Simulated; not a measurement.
# HfS2 (P-3m1): settings compared

One crystal, HfS2, is run at these levels: PBE, BLYP, BLYP+D3(BJ); tasks: single point, relaxation of cell and atoms.

Program: an electronic-structure code. These are calculated values, not measurements. Logs are shortened: lines on timing, memory, paths and dates and some standing lists are left out, and cuts for length are marked.

### 1 Starting point

Symmetry: P-3m1, No. 164, trigonal system. The conventional cell has a = 3.640 Å, b = 3.640 Å, c = 6.056 Å, α = 90.00°, β = 90.00°, γ = 120.00°. Hf (site symmetry -3m) is surrounded by 6 S at 2.54 Å. S (site symmetry 3m) has 3 Hf at 2.54 Å as nearest neighbours.

The cell is a database's computed one.

### 2 Single point, PBE

The input, input.yaml:

```yaml
crystal:
  lattice:
    - [3.63966418, 0.0, 0.0]
    - [-1.81983209, 3.1520416411, 0.0]
    - [0.0, 0.0, 6.05556247]
  atoms:
    - { symbol: Hf, position: [0.0, 0.0, 0.0] }
    - { symbol: S, position: [0.3333333333, 0.6666666667, 0.23604795] }
    - { symbol: S, position: [0.6666666667, 0.3333333333, 0.76395205] }
hamiltonian:
  xc: pbe
  pseudopotentials: { kind: paw }
kpoints:
  mp_grid: { grid: [8, 8, 5] }
scf:
  occupations: { method: gaussian, width: 0.011 }
output:
  forces: true
  stress: true
  eigenvalues: true
```

Potentials or basis: built-in PAW.

Launch:

```
$ dft run input.yaml --threads 2 --pin off --max-ram 5632MiB --backend cpu --events-out ev --progress --plain --runs-dir out
```

What it wrote:

```text
Warning: RAYON_NUM_THREADS=2 ignored (pool sized by the plan → 2); use --threads N
Engine: dft, x86_64-unknown-linux-gnu
Pseudopotentials: kind: paw
Pseudopotential: Hf, paw, valence charge 26, recommended cutoff 420 eV (normal), Hf.paw
Pseudopotential: S, paw, valence charge 6, recommended cutoff 420 eV (normal), S.paw
Functional definition: PBE
  parameter kappa = 0.804
  parameter beta = 0.06672455060314922
  exchange = pbe_x(kappa = kappa, mu = beta*pi^2/3)
  correlation = pbe_c(beta = beta)
Crystal: 3 atoms, lattice volume = 69.472 Å³
Basis set: ecut = 420 eV, 1317 PW (Γ), exchange–correlation on 50×50×90 points (8 copies of the dense FFT grid, shifted against one another)
Bands: 23, of which v1, the nominal top of the filled ones, is band 19 counted from 1 (18 counted from 0)
Symmetry: 12 space group operations
Space group: P-3m1 (ITA 164), of the structure as read, at distance tolerance 4.1e-5 Å
k-points: 40 of 320
Non-local potential: Hf, projectors of the file, l = 0: 3, l = 1: 2, l = 2: 2, l = 3: 3
Non-local potential: S, projectors of the file, l = 0: 2, l = 1: 2, l = 2: 2
PAW form: soft (Blöchl's): semilocal exchange-correlation on the pseudo side does not see the compensation charge
PAW one-centre angular grid: Hf, 590 points (default); XC on 64 Gauss nodes
PAW one-centre angular grid: S, 110 points (default); XC on 64 Gauss nodes
Initial density: superposition of atomic densities (neutral atoms: chi_scale 0, normalization atom), corrected by the library's trained network
Initial wavefunctions: pseudopotential atomic-orbital guess
Functional: x = pbe(κ = 0.804, μ = 0.2195149727645171), c = pbe(β = 0.06672455060314922)
SCF iter   1: F=—  HF=-17530.187256 eV  |F-HF|=—  |Δ(HF+E_count)|=         —  Δρ=1.36e-3  dr2=6.39e-4  ethr=1.77e-3  ⟨swp⟩=6.0  Hψ=3975  notcnv=0
preconditioner: auto → Resta (q_TF=auto, 2.467 Å⁻¹)  ε∞=5.3  [insulator: Δε(μ)=1.197 eV  Ē_g=11.728 eV  σ=0.011 eV  W_gap=1.00  n_scr=22 (ndim 8)  ℏωp=24.4 eV  f_vac=0.109  D(μ)=0.00/eV (n_scr^D=0)  ε∞_Penn≈5.3]
SCF iter   2: F=—  HF=-17530.186719 eV  |F-HF|=—  |Δ(HF+E_count)|=   5.38e-4  Δρ=8.14e-4  dr2=2.62e-4  ethr=1.68e-6  ⟨swp⟩=2.9  Hψ=2206  notcnv=0
SCF iter   3: F=—  HF=-17530.187078 eV  |F-HF|=—  |Δ(HF+E_count)|=   3.60e-4  Δρ=1.73e-4  dr2=5.16e-5  ethr=6.89e-7  ⟨swp⟩=2.0  Hψ=1677  notcnv=0
SCF iter   4: F=—  HF=-17530.187034 eV  |F-HF|=—  |Δ(HF+E_count)|=   4.37e-5  Δρ=1.07e-4  dr2=2.05e-5  ethr=1.36e-7  ⟨swp⟩=2.9  Hψ=1954  notcnv=0
SCF iter   5: F=—  HF=-17530.187040 eV  |F-HF|=—  |Δ(HF+E_count)|=   5.87e-6  Δρ=7.43e-5  dr2=6.88e-6  ethr=5.40e-8  ⟨swp⟩=2.0  Hψ=1490  notcnv=0
SCF iter   6: F=—  HF=-17530.187041 eV  |F-HF|=—  |Δ(HF+E_count)|=   3.10e-7  Δρ=2.14e-5  dr2=4.99e-7  ethr=1.81e-8  ⟨swp⟩=2.0  Hψ=1495  notcnv=0
SCF iter   7: F=-17530.187041 eV  HF=-17530.187041 eV  |F-HF|=1.08e-9  |Δ(HF+E_count)|=   6.91e-7  Δρ=7.24e-6  dr2=7.13e-8  ethr=2.63e-10  ⟨swp⟩=3.1  Hψ=3900  notcnv=0
SCF 1 converged in 7 iterations: F = -17530.187041 eV  dr2 = 7.13e-8
SCF converged after 7 iterations
Free energy (F): -17530.187041 eV
Harris-Foulkes:  -17530.187041 eV  (|F-HF|=1.08e-9)
Internal energy: -17530.187041 eV  (E = F + TS)
E sigma→0 (E₀):  -17530.187041 eV
Fermi energy:    9.020424 eV
--- Per-component energies (eV) ---
  E_band       = -229.907031
  E_kinetic    = 634.544619
  E_local      = -8468.096239  (includes V_loc(G=0)·N_el)
  E_nonlocal   = -1186.848114
  E_hartree    = 3908.111677
  E_xc         = -494.159271
  E_vxc        = -440.856697  (∫ρ·V_xc dr)
  E_paw        = -8127.435282  (= ΣΔE_a)
  E_vpaw       = 1415.139283  (= ΣTr[D̂ρ^β])
  E_aug_tail   = 0.000002  (compensation charges beyond the density's cutoff)
  E_ewald      = -3796.304433
  E_smearing   = -0.000000  (= −TS)
  E_closure    = 0.000000  (closes the sum)
  Σ components = -17530.187041   (vs F -17530.187041, Δ=0.00e0)
--- Forces (eV/Å), atoms counted from 1 ---
  atom   1  Hf     0.00000000     0.00000000     0.00000000
  atom   2  S     -0.00000000    -0.00000000     0.21612647
  atom   3  S      0.00000000     0.00000000    -0.21612647
  max |Σ_I F_I| component: 2.63e-30 eV/Å
--- Stress (GPa, compression-positive) ---
        1.580146       0.000000       0.000000
        0.000000       1.580146       0.000000
        0.000000       0.000000       2.419719
  P = ⅓ Tr σ = 1.8600 GPa (18.600 kbar)
--- Band table (eV; the first three rows and the last of 40) ---
  k-point 0: bands = ["-53.5234", "-22.2125", "-22.0987", "-22.0987", "-4.5860", "-3.6509", "-3.4814", "-3.4621", "-3.4621", "-3.4545", "-3.4545", "-3.4400", "-2.7397", "3.8715", "5.6558", "5.6558", "8.3617", "8.3850", "8.3850", "10.4402", "10.4402", "11.1242", "13.9357"]
  k-point 1: bands = ["-53.5234", "-22.2126", "-22.0987", "-22.0987", "-4.5372", "-3.6652", "-3.4814", "-3.4621", "-3.4621", "-3.4545", "-3.4545", "-3.4400", "-2.8162", "4.1195", "5.6646", "5.6646", "7.8465", "8.3541", "8.3541", "10.4299", "10.4299", "11.2552", "14.0991"]
  k-point 2: bands = ["-53.5234", "-22.2127", "-22.0987", "-22.0987", "-4.4454", "-3.6991", "-3.4814", "-3.4622", "-3.4622", "-3.4545", "-3.4545", "-3.4400", "-2.9394", "4.6450", "5.6790", "5.6790", "6.9994", "8.3047", "8.3047", "10.4132", "10.4132", "11.3659", "14.2774"]
  k-point 39: bands = ["-53.5165", "-22.2540", "-22.2020", "-22.1711", "-3.5758", "-3.5422", "-3.4704", "-3.4656", "-3.4641", "-3.4601", "-3.4454", "-3.0514", "-2.8452", "4.2768", "4.8782", "5.3373", "6.2535", "6.5710", "6.9023", "10.9259", "11.9226", "12.1505", "14.1359"]
```

Wall time 8.5 s (2 threads of Intel Xeon at 2.50GHz (Skylake/Cascade Lake), shared host); peak memory 0.39 GiB.

What came out:

* Free energy: -17530.1870 eV
* Pressure: 1.9 GPa
* Largest force: 0.216 eV/Å
* Band gap on the k mesh: 1.20 eV, indirect (least direct gap 1.92 eV)

Forces in eV/Å, atoms in the order of the input:
```
Hf   0.000  0.000  0.000
S    0.000  0.000  0.216
S    0.000  0.000 -0.216
```

Caveat: odd divisions of the mesh miss points on the zone boundary, where band edges often lie, so the gap on the mesh can be too wide; spin-orbit coupling is left out, which moves the levels of the heavy elements; this functional lacks dispersion, which binds the layers, so the pressure and a relaxed spacing across them are unreliable.

### 3 Relaxation of cell and atoms, PBE

input.yaml, as its differences from that of step 2:

```diff
@@ -15,3 +15,3 @@
 scf:
-  occupations: { method: gaussian, width: 0.011 }
+  occupations: { method: fermi_dirac, width: 0.05 }
 output:
@@ -19,2 +19,5 @@
   stress: true
-  eigenvalues: true
+relax:
+  f_tol: 0.01
+  max_steps: 40
+  cell: { stress_tol: 0.05 }
```

Potentials or basis: built-in PAW.

Launch:

```
$ dft run input.yaml --threads 2 --pin off --max-ram 5632MiB --backend cpu --events-out ev --progress --plain --runs-dir out
```

It took 88 s on 2 threads of Intel Xeon at 2.50GHz (Skylake/Cascade Lake), shared host; peak memory 0.42 GiB.

Results (log left out):

- Free energy: -17530.2114 eV
- Relaxed volume: 26.40 Å³/atom
- Relaxed cell: a = 3.652 Å, b = 3.652 Å, c = 6.856 Å, α = 90.00°, β = 90.00°, γ = 120.00°
- Space group after relaxing (to 0.05 Å): P-3m1 (No. 164)
- Energy gained by relaxing: 8.1 meV/atom
- Ionic steps: 12
- Pressure after relaxing: 0.0 GPa
- Band gap on the k mesh: 1.26 eV

Step by step:
| step | energy change (eV) | largest force (eV/Å) | volume (Å³) |
| --- | --- | --- | --- |
| 1 | 0.0000 | 0.2161 | 69.47 |
| 2 | -0.0112 | 0.1766 | 72.03 |
| 3 | -0.0171 | 0.0009 | 73.60 |
| 4 | -0.0207 | 0.0553 | 74.77 |
| 5 | -0.0218 | 0.0313 | 75.97 |
| 6 | -0.0221 | 0.0006 | 76.71 |
| 7 | -0.0221 | 0.0023 | 77.20 |
| 8 | -0.0240 | 0.0014 | 77.20 |
| 9 | -0.0242 | 0.0023 | 78.15 |
| 10 | -0.0242 | 0.0034 | 78.98 |
| 11 | -0.0241 | 0.0011 | 79.20 |
| 12 | -0.0244 | 0.0012 | 79.20 |

Final structure:
```
Hf S
1.0
     3.65219    0.00000    0.00000
    -1.82610    3.16289    0.00000
     0.00000    0.00000    6.85649
Hf S
1 2
Direct
  0.00000 0.00000 0.00000
  0.33333 0.66667 0.21094
  0.66667 0.33333 0.78906
```

Caveat: odd divisions of the mesh miss points on the zone boundary, where band edges often lie, so the gap on the mesh can be too wide; the plane-wave basis is chosen anew once the cell has moved, so the energies of steps on either side of that aren't comparable; spin-orbit coupling is left out, which moves the levels of the heavy elements; this functional lacks dispersion, which binds the layers, so the pressure and a relaxed spacing across them are unreliable.

### 4 Relaxation of cell and atoms, BLYP

input.yaml, as its differences from that of step 3:

```diff
@@ -10,3 +10,3 @@
 hamiltonian:
-  xc: pbe
+  xc: blyp
   pseudopotentials: { kind: paw }
```

Potentials or basis: built-in PAW.

Launch:

```
$ dft run input.yaml --threads 2 --pin off --max-ram 5632MiB --backend cpu --events-out ev --progress --plain --runs-dir out
```

What it wrote:

```text
Warning: RAYON_NUM_THREADS=2 ignored (pool sized by the plan → 2); use --threads N
[... 4 set-up lines as earlier in the session ...]
Functional definition: BLYP
  parameter beta = 0.0042
  parameter a = 0.04918
  parameter b = 0.132
  parameter c = 0.2533
  parameter d = 0.349
  exchange = b88_x(beta = beta)
  correlation = lyp_c(a = a, b = b, c = c, d = d)
Crystal: 3 atoms, lattice volume = 69.472 Å³
Basis set: ecut = 420 eV, 1317 PW (Γ), exchange–correlation on 50×50×90 points (8 copies of the dense FFT grid, shifted against one another)
Bands: 23, of which v1, the nominal top of the filled ones, is band 19 counted from 1 (18 counted from 0)
[... 2 set-up lines as earlier in the session ...]
k-points: 40 of 320
[... 3 set-up lines as earlier in the session ...]
[... 298 lines left out ...]
  E_paw        = -8165.148009  (= ΣΔE_a)
  E_vpaw       = 1419.086199  (= ΣTr[D̂ρ^β])
  E_aug_tail   = 0.000002  (compensation charges beyond the density's cutoff)
  E_ewald      = -1691.134127
  E_core_change = 0.117190  (= ΣΔE_core)
  E_smearing   = -0.000000  (= −TS)
  E_closure    = 0.000000  (closes the sum)
  Σ components = -17563.274165   (vs F -17563.274165, Δ=0.00e0)
--- Forces (eV/Å), atoms counted from 1 ---
  atom   1  Hf     0.00000000     0.00000000     0.00000000
  atom   2  S      0.00000000     0.00000000     0.00099405
  atom   3  S     -0.00000000    -0.00000000    -0.00099405
  max |Σ_I F_I| component: 2.78e-17 eV/Å
--- Stress (GPa, compression-positive) ---
       -0.012944      -0.000000      -0.000000
       -0.000000      -0.012944      -0.000000
       -0.000000      -0.000000       0.046069
  P = ⅓ Tr σ = 0.0067 GPa (0.067 kbar)
--- Relaxed structure (18 steps of the walk, 18 accepted, 3 SCFs on fresh bases) ---
  F+E_penalty+E_count = -17563.27416469 eV   max|allowed force component| = 9.941e-4 eV/Å   (the final SCF, on the basis selected at the relaxed cell)
  cell:  # Å, volume = 105.5308 Å³
    - [3.728100345577608, 9.5204930499364e-33, 1.2718741012580948e-16]
    - [-1.864050172788804, 3.2286296071277527, -6.359370506290477e-17]
    - [2.1161054133772126e-16, 7.470761885470126e-33, 8.767452535065429]
  atoms:
    - { symbol: Hf, position: [-2.9640776706604746e-34, 1.4458455804008262e-34, 1.1936157077142165e-19] }
    - { symbol: S, position: [0.3333333333333333, 0.6666666666666666, 0.16367952713672915] }
    - { symbol: S, position: [0.6666666666666666, 0.3333333333333333, 0.8363204728632706] }
```

Run time: 2.8 min. Hardware: 2 threads of Intel Xeon at 2.50GHz (Skylake/Cascade Lake), shared host; peak memory 0.45 GiB.

What came out:

- Free energy: -17563.2742 eV
- Relaxed volume: 35.18 Å³/atom
- Relaxed cell: a = 3.728 Å, b = 3.728 Å, c = 8.767 Å, α = 90.00°, β = 90.00°, γ = 120.00°
- Space group after relaxing (to 0.05 Å): P-3m1 (No. 164)
- Energy gained by relaxing: 45.7 meV/atom
- Ionic steps: 21
- Pressure after relaxing: 0.0 GPa
- Band gap on the k mesh: 1.49 eV

Step by step:
```
step  energy change (eV)  largest force (eV/Å)  volume (Å³)
   1              0.0000                0.4322        69.47
   2             -0.0694                0.0513        79.42
   3             -0.0983                0.0810        78.11
   4             -0.1066                0.0179        79.28
   5             -0.1118                0.0566        81.66
   6             -0.1139                0.0020        83.85
   7             -0.1139                0.0027        84.16
   8             -0.1203                0.0007        84.16
   9             -0.1240                0.0055        86.57
  10             -0.1276                0.0308        90.09
  11             -0.1291                0.0094        92.11
  12             -0.1287                0.0877        96.03
  13             -0.1297                0.0012        95.40
  14             -0.1297                0.0004        95.24
  15             -0.1326                0.0003        95.24
  16             -0.1338                0.0071        97.46
  17             -0.1350                0.0342       100.99
  18             -0.1354                0.0398       104.54
  19             -0.1355                0.0079       105.19
  20             -0.1355                0.0015       105.53
  21             -0.1371                0.0010       105.53
```

Final structure:
```xyz
3
Lattice="3.7281 0.0000 0.0000 -1.8641 3.2286 0.0000 0.0000 0.0000 8.7675" Properties=species:S:1:pos:R:3 pbc="T T T"
Hf    0.0000    0.0000    0.0000
S     0.0000    2.1524    1.4351
S     1.8641    1.0762    7.3324
```

Caveat: the volume moved by over 15 %; odd divisions of the mesh miss points on the zone boundary, where band edges often lie, so the gap on the mesh can be too wide; the plane-wave basis is chosen anew once the cell has moved, so the energies of steps on either side of that aren't comparable; spin-orbit coupling is left out, which moves the levels of the heavy elements; this functional lacks dispersion, which binds the layers, so the pressure and a relaxed spacing across them are unreliable, and here the layers came unbound; the PAW data sets come from PBE, with cores solved anew for the run's functional, which leaves a small shift of forces and pressure.

### 5 Single point, PBE

input.yaml, as its differences from that of step 4:

```diff
@@ -10,3 +10,3 @@
 hamiltonian:
-  xc: blyp
+  xc: pbe
   pseudopotentials: { kind: paw }
@@ -15,3 +15,3 @@
 scf:
-  occupations: { method: fermi_dirac, width: 0.05 }
+  occupations: { method: gaussian, width: 0.012 }
 output:
@@ -19,5 +19,2 @@
   stress: true
-relax:
-  f_tol: 0.01
-  max_steps: 40
-  cell: { stress_tol: 0.05 }
+  eigenvalues: true
```

Launch:

```
$ dft run input.yaml --threads 2 --pin off --max-ram 5632MiB --backend cpu --events-out ev --progress --plain --runs-dir out
```

Wall time 9.4 s (2 threads of Intel Xeon at 2.50GHz (Skylake/Cascade Lake), shared host); peak memory 0.39 GiB.

It converged, with:

- Free energy: -17530.1870 eV
- Pressure: 1.9 GPa
- Largest force: 0.216 eV/Å
- Band gap on the k mesh: 1.20 eV, indirect (least direct gap 1.92 eV)

Forces on the atoms (eV/Å):
```
Hf   0.000  0.000  0.000
S    0.000  0.000  0.216
S    0.000  0.000 -0.216
```

Stress tensor (GPa, compression positive):
```
1.58 0.00 0.00
0.00 1.58 0.00
0.00 0.00 2.42
```

Levels at points of the mesh, in eV from the valence-band top:
| k point | band 15 | band 16 | band 17 | band 18 | band 19 | band 20 | band 21 | band 22 | band 23 |
| --- | --- | --- | --- | --- | --- | --- | --- | --- | --- |
| (0.00, 0.00, 0.00) | -2.76 | -2.76 | -0.06 | -0.03 | -0.03 | 2.02 | 2.02 | 2.70 | 5.52 |
| (0.00, -0.50, 0.00) | -2.85 | -2.45 | -2.39 | -1.74 | -1.24 | 1.33 | 4.06 | 4.07 | 6.37 |

Caveat: odd divisions of the mesh miss points on the zone boundary, where band edges often lie, so the gap on the mesh can be too wide; spin-orbit coupling is left out, which moves the levels of the heavy elements; this functional lacks dispersion, which binds the layers, so the pressure and a relaxed spacing across them are unreliable.

### 6 Relaxation of cell and atoms, BLYP+D3(BJ)

input.yaml, as its differences from that of step 5:

```diff
@@ -10,4 +10,5 @@
 hamiltonian:
-  xc: pbe
+  xc: blyp
   pseudopotentials: { kind: paw }
+  dispersion: d3bj
 kpoints:
@@ -15,3 +16,3 @@
 scf:
-  occupations: { method: gaussian, width: 0.012 }
+  occupations: { method: fermi_dirac, width: 0.05 }
 output:
@@ -19,2 +20,5 @@
   stress: true
-  eigenvalues: true
+relax:
+  f_tol: 0.01
+  max_steps: 40
+  cell: { stress_tol: 0.05 }
```

Potentials or basis: built-in PAW.

Launch:

```
$ dft run input.yaml --threads 2 --pin off --max-ram 5632MiB --backend cpu --events-out ev --progress --plain --runs-dir out
```

It took 50 s on 2 threads of Intel Xeon at 2.50GHz (Skylake/Cascade Lake), shared host; peak memory 0.41 GiB.

The run converged. Its results:

```yaml
Free_energy: -17565.3587 eV
Relaxed_volume: 21.24 Å³/atom
Relaxed_cell: a = 3.627 Å, b = 3.627 Å, c = 5.595 Å, α = 90.00°, β = 90.00°, γ = 120.00°
Space_group_after_relaxing_to_0.05_Å: P-3m1 (No. 164)
Energy_gained_by_relaxing: 29.6 meV/atom
Ionic_steps: 7
Pressure_after_relaxing: 0.0 GPa
Band_gap_on_the_k_mesh: 0.75 eV
```

The path:
```csv
step,energy change (eV),largest force (eV/Å),volume (Å³)
1,0.0000,0.4581,69.47
2,-0.0511,0.5468,64.23
3,-0.0848,0.1637,64.40
4,-0.0891,0.0388,63.50
5,-0.0893,0.0050,63.51
6,-0.0894,0.0006,63.73
7,-0.0888,0.0008,63.73
```

Final structure:
```
Hf S
1.0
     3.62661    0.00000    0.00000
    -1.81331    3.14074    0.00000
     0.00000    0.00000    5.59493
Hf S
1 2
Direct
  0.00000 0.00000 0.00000
  0.33333 0.66667 0.25951
  0.66667 0.33333 0.74049
```

Caveat: odd divisions of the mesh miss points on the zone boundary, where band edges often lie, so the gap on the mesh can be too wide; the plane-wave basis is chosen anew once the cell has moved, so the energies of steps on either side of that aren't comparable; spin-orbit coupling is left out, which moves the levels of the heavy elements; the PAW data sets come from PBE, with cores solved anew for the run's functional, which leaves a small shift of forces and pressure.

### 7 The runs side by side

```tsv
task	level	cell	smearing	gap on the mesh (eV)	pressure (GPa)	relaxed volume (Å³/atom)	largest force (eV/Å)
single point	PBE	as given	gaussian 0.011 eV	1.20	1.9	-	0.22
relaxation of cell and atoms	PBE	relaxed	fermi-dirac 0.05 eV	1.26	0.0	26.40	-
relaxation of cell and atoms	BLYP	relaxed	fermi-dirac 0.05 eV	1.49	0.0	35.18	-
single point	PBE	as given	gaussian 0.012 eV	1.20	1.9	-	0.22
relaxation of cell and atoms	BLYP+D3(BJ)	relaxed	fermi-dirac 0.05 eV	0.75	0.0	21.24	-
```

Alike in all rows: potentials or basis built-in PAW; no spin polarisation; k mesh 8 × 8 × 5; cutoff (eV) 420.

Caveats: odd divisions of the mesh miss points on the zone boundary, where band edges often lie, so the gap on the mesh can be too wide; spin-orbit coupling is left out, which moves the levels of the heavy elements; this functional lacks dispersion, which binds the layers, so the pressure and a relaxed spacing across them are unreliable (some runs); the plane-wave basis is chosen anew once the cell has moved, so the energies of steps on either side of that aren't comparable (some runs); the PAW data sets come from PBE, with cores solved anew for the run's functional, which leaves a small shift of forces and pressure (some runs); the volume moved by over 15 % (some runs); this functional lacks dispersion, which binds the layers, so the pressure and a relaxed spacing across them are unreliable, and here the layers came unbound (some runs).

Total energies depend on the potentials used, so only differences within one code and one set of settings carry meaning.

### 8 How close it comes

Step 2. The gap isn't set beside the measured one, since this odd mesh misses points on the zone boundary.

Step 5. The gap isn't set beside the measured one, since this odd mesh misses points on the zone boundary.
